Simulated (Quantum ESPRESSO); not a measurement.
Nb2N under changes of volume

One of the cells (13.977 Å³/atom); the others are scaled copies at fixed shape and fractional positions:

```
CELL_PARAMETERS angstrom
3.15742 0.00000 0.00000
-1.57871 2.73441 0.00000
0.00000 0.00000 4.85669
ATOMIC_POSITIONS crystal
Nb 0.33333 0.66667 0.74758
Nb 0.66667 0.33333 0.25242
N 0.00000 0.00000 0.50000
```

The cell comes from a database or a generator and needn't be the stable form of this composition.

| Quantity | Value |
| --- | --- |
| Program | Quantum ESPRESSO 7.5 |
| Functional | PBE |
| Potentials or basis | SSSP 1.3 efficiency PBE |
| Cutoff | 816 eV |
| Density cutoff | 6531 eV |
| k mesh | 10 × 10 × 6 |
| Occupations | fermi-dirac, width 0.05 eV |
| Spin | no spin polarisation |

| volume (Å³/atom) | energy over the lowest point (meV/atom) | pressure (GPa) | largest force (eV/Å) |
| --- | --- | --- | --- |
| 13.138 | 26.52 | 13.5 | 0.270 |
| 13.418 | 8.06 | 7.2 | 0.092 |
| 13.697 | 0.00 | 1.6 | 0.071 |
| 13.977 | 1.27 | -3.5 | 0.220 |
| 14.257 | 10.93 | -8.0 | 0.357 |
| 14.536 | 28.09 | -12.1 | 0.482 |
| 14.816 | ? | ? | ? |

Task: What does the run at 14.816 Å³/atom give?

Result: Energy over the lowest point 52.01 meV/atom; pressure -15.7 GPa; largest force 0.597 eV/Å.

Worked out: A Birch-Murnaghan fit of order 3 (a polynomial in V^(-2/3)) to the other rows has its minimum at 13.80 Å³/atom with B0 = V·E''(V) = 254 GPa and B' = 4.2 at fixed shape and positions, which overstates the stiffness. It gives 52.10 meV/atom at 14.816 Å³/atom, against the run's 52.01, and -dE/dV = -15.6 GPa, against -15.7.

Energies are extrapolated to zero smearing.

Cost: 7 timed runs behind this (PBE single point; inputs of 3 atoms) took 65 to 69 s of wall time each (median 67 s), on one thread of Arm Neoverse V1. Launch command: `OMP_NUM_THREADS=1 pw.x -in pw.in > pw.out`. The hosts were shared, so the times are rough.
